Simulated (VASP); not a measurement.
**CaGe2 under changes of volume**

One of the cells (24.419 Å³/atom); the others are scaled copies at fixed shape and fractional positions:

```
Ge Ca
1.0
     2.00085    1.15519    5.28236
    -2.00085    1.15519    5.28236
     0.00000   -2.31038    5.28236
Ge Ca
2 1
Direct
  0.20148 0.20148 0.20148
  0.79852 0.79852 0.79852
  0.00000 0.00000 0.00000
```

The cell comes from a database or a generator and needn't be the stable form of this composition.

- Program: VASP 6.6.1
- Functional: PBE
- Potentials or basis: VASP PAW PBE potentials, release 64 (Ge_d, Ca_sv)
- Cutoff: 520 eV
- k mesh: 8 × 8 × 8
- Occupations: fermi-dirac, width 0.05 eV
- Spin: no spin polarisation

```tsv
volume (Å³/atom)	energy over the lowest point (meV/atom)	pressure (GPa)	largest force (eV/Å)
22.504	32.48	5.5	0.376
22.983	?	?	?
23.461	8.46	2.6	0.237
24.419	0.00	0.3	0.116
24.898	0.53	-0.7	0.057
25.377	3.74	-1.6	0.001
```

Q: What does the run at 22.983 Å³/atom give?

A: Energy over the lowest point 18.31 meV/atom; pressure 3.9 GPa; largest force 0.304 eV/Å.

Worked out: A Birch-Murnaghan fit of order 3 (a polynomial in V^(-2/3)) to the other rows has its minimum at 24.57 Å³/atom with B0 = V·E''(V) = 50 GPa and B' = 5.3 at fixed shape and positions, which overstates the stiffness. It gives 18.27 meV/atom at 22.983 Å³/atom, against the run's 18.31, and -dE/dV = 4.0 GPa, against 3.9.

Energies are extrapolated to zero smearing.

Time and hardware: 6 timed runs behind this (PBE equation of state; inputs of 3 atoms) took 2.4 to 3.8 min of wall time each (median 2.9 min), on one MPI rank of Intel Xeon Platinum 8488C (Sapphire Rapids). Launch command: `mpirun -np 1 vasp_std > vasp.out`. The hosts were shared with other jobs, which can slow a run.
